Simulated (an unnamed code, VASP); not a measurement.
## Two plane-wave programs on Hf

```
CELL_PARAMETERS angstrom
0.00000 2.22000 2.22000
2.22000 0.00000 2.22000
2.22000 2.22000 0.00000
ATOMIC_POSITIONS crystal
Hf 0.00000 0.00000 0.00000
```

This isn't the form of Hf at room conditions, which is hcp.

Alike in both runs: task relaxation of cell and atoms; functional r2SCAN; k mesh 16 × 16 × 16; occupations gaussian, width 0.1 eV; no spin polarisation.

|  | VASP | unnamed code |
| --- | --- | --- |
| version | VASP 6.6.1 | unnamed code |
| potentials or method | VASP PAW PBE potentials, release 64 (Hf_pv) | scalar-relativistic, plane waves, PAW |
| plane-wave cutoff (eV) | 600 | 500 |
| valence electrons in the cell | 10 | 26 |

```csv
,VASP,unnamed code,unnamed code less VASP
"gap on the k mesh at the Fermi level, each at its own relaxed structure (eV)",none,none,-
relaxed volume (Å³/atom),22.36,22.47,+0.110
relaxed cell length with the largest relative difference (Å),3.162,3.167,+0.0052
energy change over the relaxation (meV/atom),-3,-5,-1.7
```

A gap of «none» marks a metal or a gap that the smearing closes. The two sets of potentials don't hold the same shells in valence.

Caveats: the PAW data sets were made with another functional, which shifts forces and pressure a little (VASP). Zero-point motion and thermal expansion aren't in these numbers. The runs have no spin-orbit coupling, so splittings on Hf are missing.

Cost of the runs:

|  | VASP | unnamed code |
| --- | --- | --- |
| wall time | not given | 4.3 s |
| run on | 1 core | 4 threads |
| processor | Intel Xeon Platinum 8488C (Sapphire Rapids) | Intel Xeon 6975P-C (Granite Rapids) |
| launch command | `mpirun -np 1 vasp_std > vasp.out` | `dft run input.yaml --threads 4 --pin off --max-ram 10240MiB --backend cpu --events-out ev --progress --plain --runs-dir out` |

Each run was timed once on a shared host, so it is rough. The unnamed code's time covers its whole relaxation, of 5 steps. The unnamed code was a development build. These times show the scale of the cost.
